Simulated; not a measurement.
# Run on GdS (Fm-3m) — spiral at q = 0

The calculation used DFT, PBE, all-electron LAPW, scalar-relativistic.

Command: `dft run input.yaml --threads 2 --pin off --max-ram 5120MiB --backend cpu --events-out ev --progress --plain --runs-dir out`

```yaml
crystal:
  lattice:
    - [0.0, 2.7955983963, 2.7955983963]
    - [2.7955983963, 0.0, 2.7955983963]
    - [2.7955983963, 2.7955983963, 0.0]
  atoms:
    - { symbol: Gd, position: [0.0, 0.0, 0.0], spin: 6.8, spin_axis: [1.0, 0.0, 0.0] }
    - { symbol: S, position: [0.5, 0.5, 0.5] }
magnetization:
  noncollinear: true
  spin_spiral: { q: [0.0, 0.0, 0.0] }
kpoints:
  mp_grid: { grid: [12, 12, 12] }
scf:
  occupations: { method: fermi_dirac, width: 0.05 }
hamiltonian:
  xc: pbe
  pseudopotentials: { kind: all_electron, lapw: { basis_error: 0.001 } }
output:
  eigenvalues: false
```

Output:

```
settings of this run that can trade accuracy for cost: output.eigenvalues: false. Do not mix this run's numbers with those of runs without the same settings; the input reference describes each key
LAPW: plane waves up to 7.379 Å⁻¹, error target 1.0e-3 eV per atom; small_component_spin mean_spin; S in spheres of 1.198 Å, 14 of its electrons in bands, Dirac shells []; Gd in spheres of 1.598 Å, 34 of its electrons in bands, Dirac shells [] (how accurate: hamiltonian.pseudopotentials.lapw.basis_error, Limitations)
band count auto-derived: 62 (N_el = 48.0; filled up to band 48; 58 by the electrons, moments and atoms)
Engine: dft
Pseudopotentials: kind: all_electron
Pseudopotential: Gd, LAPW, valence charge 34, lapw/all_electron/scalar/gaussian/Gd, Koelling and Harmon's equation, gaussian nucleus
Pseudopotential: S, LAPW, valence charge 14, lapw/all_electron/scalar/gaussian/S, Koelling and Harmon's equation, gaussian nucleus
Functional definition: PBE
  parameter kappa = 0.804
  parameter beta = 0.06672455060314922
  exchange = pbe_x(kappa = kappa, mu = beta*pi^2/3)
  correlation = pbe_c(beta = beta)
Crystal: 2 atoms, lattice volume = 43.697 Å³
Basis set: ecut = 207.43819125437759 eV, 307 PW (Γ), exchange–correlation at level 2
Bands: 62, of which v1, the nominal top of the filled ones, is band 48 counted from 1 (47 counted from 0)
Symmetry: 48 space group operations
k-points: 72 of 1728
Spin spiral: q = (0, 0, 0) of the reciprocal vectors; moments are told in the frame that turns with it, a site's in that at the site
Non-local potential: Gd, projectors of the file, none
Non-local potential: S, projectors of the file, none
Initial density: superposition of atomic densities (chi_scale 0.1, normalization cell, long waves kept (reshape's long-wave potential 0.00 eV rms))
Starting moments: Σ|m| = 6.8 μB on 1 of 2 sites
Initial wavefunctions: plane waves of lowest kinetic energy (no species holds an atomic orbital)
Functional: x = pbe(κ = 0.804, μ = 0.2195149727645171), c = pbe(β = 0.06672455060314922)
iter 1 solved again at ethr=8.42e-4 eV; its pass at ethr=1.00e-1 eV (dr2=4.04e-1 eV) is discarded
SCF iter   1: F=—  HF=-317560.494690 eV  |F-HF|=—  |Δ(HF+E_count)|=         —  Δρ=2.29e-2  dr2=4.04e-1  dr2_m=1.28e-2  ethr=8.42e-4  |M|=6.42e0 ∫|m|=6.51e0 μB  β_m=0.30  ⟨swp⟩=2.2  Hψ=27720  notcnv=0
preconditioner: auto → Kerker (q_TF=auto, 2.771 Å⁻¹)  [metal: Δε(μ)=0.002 eV  Ē_g=11.756 eV  σ=0.050 eV  W_gap=0.01  n_scr=14 (ndim 8)  ℏωp=26.3 eV  f_vac=0.000  D(μ)=5.40/eV (n_scr^D=64)]
spin=Noncollinear: Kerker preconditioning applied to the charge; magnetization (m_x, m_y, m_z) channels mix plain (no charge-response kernel on spin).
SCF iter   2: F=—  HF=-317560.541981 eV  |F-HF|=—  |Δ(HF+E_count)|=   4.73e-2  Δρ=2.56e-2  dr2=5.92e-1  dr2_m=1.14e-2  ethr=8.42e-4  |M|=6.99e0 ∫|m|=7.03e0 μB  β_m=1.00  ⟨swp⟩=3.0  Hψ=14762  notcnv=0
SCF iter   3: F=—  HF=-317560.207813 eV  |F-HF|=—  |Δ(HF+E_count)|=   3.34e-1  Δρ=1.93e-2  dr2=3.38e-1  dr2_m=1.90e-4  ethr=8.42e-4  |M|=6.94e0 ∫|m|=7.00e0 μB  β_m=0.30  ⟨swp⟩=2.0  Hψ=13540  notcnv=0
SCF iter   4: F=—  HF=-317560.283644 eV  |F-HF|=—  |Δ(HF+E_count)|=   7.58e-2  Δρ=1.62e-2  dr2=5.03e-2  dr2_m=2.62e-2  ethr=7.04e-4  |M|=6.47e0 ∫|m|=6.58e0 μB  β_m=0.30  ⟨swp⟩=2.1  Hψ=13542  notcnv=0
SCF iter   5: F=—  HF=-317560.215724 eV  |F-HF|=—  |Δ(HF+E_count)|=   6.79e-2  Δρ=9.38e-3  dr2=8.34e-2  dr2_m=2.21e-3  ethr=1.05e-4  |M|=6.96e0 ∫|m|=7.02e0 μB  β_m=1.00  ⟨swp⟩=3.0  Hψ=15217  notcnv=0
SCF iter   6: F=—  HF=-317560.146572 eV  |F-HF|=—  |Δ(HF+E_count)|=   6.92e-2  Δρ=3.02e-3  dr2=6.80e-3  dr2_m=9.05e-5  ethr=1.05e-4  |M|=6.93e0 ∫|m|=7.00e0 μB  β_m=0.30  ⟨swp⟩=2.0  Hψ=12745  notcnv=0
SCF iter   7: F=—  HF=-317560.138881 eV  |F-HF|=—  |Δ(HF+E_count)|=         —  Δρ=1.98e-3  dr2=3.05e-3  dr2_m=3.44e-4  ethr=1.42e-5  |M|=6.89e0 ∫|m|=6.96e0 μB  β_m=0.30  ⟨swp⟩=2.0  Hψ=13536  notcnv=0
Mixer restart at iter 7: flushing history
the basis was enlarged: its passes take 36.2 MiB over the memory plan, 2 of 2 planned eigensolver slots
spin-set hold released at iteration 7 (site moments contracting): the magnetisation degrees of freedom join the quasi-Newton model from the next iteration; the mixer history was flushed
SCF iter   8: F=—  HF=-317560.137268 eV  |F-HF|=—  |Δ(HF+E_count)|=   1.61e-3  Δρ=5.27e-3  dr2=1.82e-3  dr2_m=2.78e-3  ethr=6.35e-6  |M|=6.77e0 ∫|m|=6.85e0 μB  β_m=0.19  ⟨swp⟩=3.0  Hψ=14057  notcnv=0  recentre
SCF iter   9: F=—  HF=-317560.132727 eV  |F-HF|=—  |Δ(HF+E_count)|=   4.54e-3  Δρ=2.21e-3  dr2=7.25e-4  dr2_m=4.88e-4  ethr=3.79e-6  |M|=6.85e0 ∫|m|=6.93e0 μB  β_m=0.22  ⟨swp⟩=3.0  Hψ=14001  notcnv=0
SCF iter  10: F=—  HF=-317560.132558 eV  |F-HF|=—  |Δ(HF+E_count)|=   1.69e-4  Δρ=1.68e-3  dr2=1.13e-4  dr2_m=2.84e-4  ethr=1.51e-6  |M|=6.82e0 ∫|m|=6.89e0 μB  β_m=0.34  ⟨swp⟩=2.5  Hψ=13609  notcnv=0
SCF iter  11: F=—  HF=-317560.133107 eV  |F-HF|=—  |Δ(HF+E_count)|=   5.49e-4  Δρ=3.27e-4  dr2=1.66e-5  dr2_m=1.07e-5  ethr=2.36e-7  |M|=6.80e0 ∫|m|=6.88e0 μB  β_m=0.67  ⟨swp⟩=3.0  Hψ=13984  notcnv=0
SCF iter  12: F=—  HF=-317560.133108 eV  |F-HF|=—  |Δ(HF+E_count)|=   1.36e-6  Δρ=1.11e-4  dr2=1.02e-5  dr2_m=7.31e-7  ethr=3.45e-8  |M|=6.80e0 ∫|m|=6.88e0 μB  β_m=0.74  ⟨swp⟩=3.0  Hψ=14299  notcnv=0
SCF iter  13: F=—  HF=-317560.133112 eV  |F-HF|=—  |Δ(HF+E_count)|=   3.65e-6  Δρ=7.39e-5  dr2=4.60e-6  dr2_m=1.69e-7  ethr=2.13e-8  |M|=6.80e0 ∫|m|=6.88e0 μB  β_m=0.85  ⟨swp⟩=2.8  Hψ=13692  notcnv=0
SCF iter  14: F=—  HF=-317560.133113 eV  |F-HF|=—  |Δ(HF+E_count)|=   9.05e-7  Δρ=3.01e-5  dr2=8.23e-7  dr2_m=6.98e-9  ethr=9.57e-9  |M|=6.80e0 ∫|m|=6.88e0 μB  β_m=0.93  ⟨swp⟩=3.0  Hψ=13907  notcnv=0
iter 15 solved again at ethr=1.36e-10 eV; its pass at ethr=1.72e-9 eV (dr2=6.54e-8 eV) is discarded
SCF iter  15: F=—  HF=-317560.133113 eV  |F-HF|=—  |Δ(HF+E_count)|=   2.49e-8  Δρ=8.89e-6  dr2=6.54e-8  dr2_m=5.52e-9  ethr=1.36e-10  |M|=6.80e0 ∫|m|=6.88e0 μB  β_m=0.95  ⟨swp⟩=2.0  Hψ=22779  notcnv=0
SCF iter  16: F=-317560.133113 eV  HF=-317560.133113 eV  |F-HF|=2.06e-8  |Δ(HF+E_count)|=   7.97e-9  Δρ=3.26e-6  dr2=9.70e-9  dr2_m=1.04e-9  ethr=1.36e-10  |M|=6.80e0 ∫|m|=6.88e0 μB  ⟨swp⟩=2.6  Hψ=13667  notcnv=0
SCF 1 converged in 16 iterations: F = -317560.133113 eV  dr2 = 9.70e-9
WARN: this state was not checked for a lower one beside it: the run's test of it (scf.lower_state_search) could not run behind this SCF: none is made under non-collinear spin (noncollinear)
SCF converged after 16 iterations
Magnetization: |M| = 6.7989 μB,  M = (+6.7989, +0.0000, +0.0000) μB
Absolute magnetization: 6.8782 μB (∫|m|)
  site 0: m = (+6.8243, +0.0000, +0.0000) μB, |m| = 6.8243 μB  (R = 1.60 Å)
  site 1: m = (-0.0294, -0.0000, +0.0000) μB, |m| = 0.0294 μB  (R = 1.20 Å)
Free energy (F): -317560.133113 eV
Harris-Foulkes:  -317560.133113 eV  (|F-HF|=2.06e-8)
Internal energy: -317560.118220 eV  (E = F + TS)
E sigma→0 (E₀):  -317560.125666 eV
Entropy (-TS):   -0.014893 eV (-7.447 meV/atom)
Fermi energy:    15.545560 eV
--- Per-component energies (eV) ---
  E_band       = -3899.982755
  E_kinetic    = 344285.924234
  E_xc         = -7506.192341
  E_electrostatic = -654339.850114  (all electrons and nuclei)
  E_smearing   = -0.014893  (= −TS)
  E_closure    = 0.000000  (closes the sum)
  E_atoms      = -317537.761254  (free atoms, spherical and without spin; not in F)
  Σ components = -317560.133113   (vs F -317560.133113, Δ=0.00e0)
  Basis errors (estimates in eV, not in F): energy 3.9e-4 per atom: plane waves 3.2e-4 (1.8e-4 summed), levels above the bands 1.4e-13, relativity 8.7e-8, radial functions 6.6e-5, core shells 1.2e-7; eigenvalues (radial functions only) 2.5e-6; not estimated: angular momenta, meshes, grids; target (lapw.basis_error) 1.0e-3; muffin-tin radii S 1.198 Å, Gd 1.598 Å
settings of this run that can trade accuracy for cost: output.eigenvalues: false. Do not mix this run's numbers with those of runs without the same settings; the input reference describes each key
```

Site moments (μB): Gd1 6.82, S2 -0.03. Cell moment 6.80 μB in the turning frame.

Without U a semilocal functional puts the f levels too near the Fermi level, which can change moments and the order of magnetic states; site and cell moments are spin moments. Spin–orbit coupling is left out although heavy atoms are present. In at least one run the program's final test of stability wasn't made or came to no verdict. With open f shells a run can end in a state that isn't the lowest. These are results for the start and cell typed. The real compound can order otherwise, in a larger cell, or not at all, since semilocal functionals without spin fluctuations often overstate magnetism; near a collapse of the moment, mesh and smearing move it by tens of per cent.

It took 94 s on 2 threads of Intel(R) Xeon(R) 6975P-C (Granite Rapids), with other jobs on the host, peak memory 0.82 GiB.
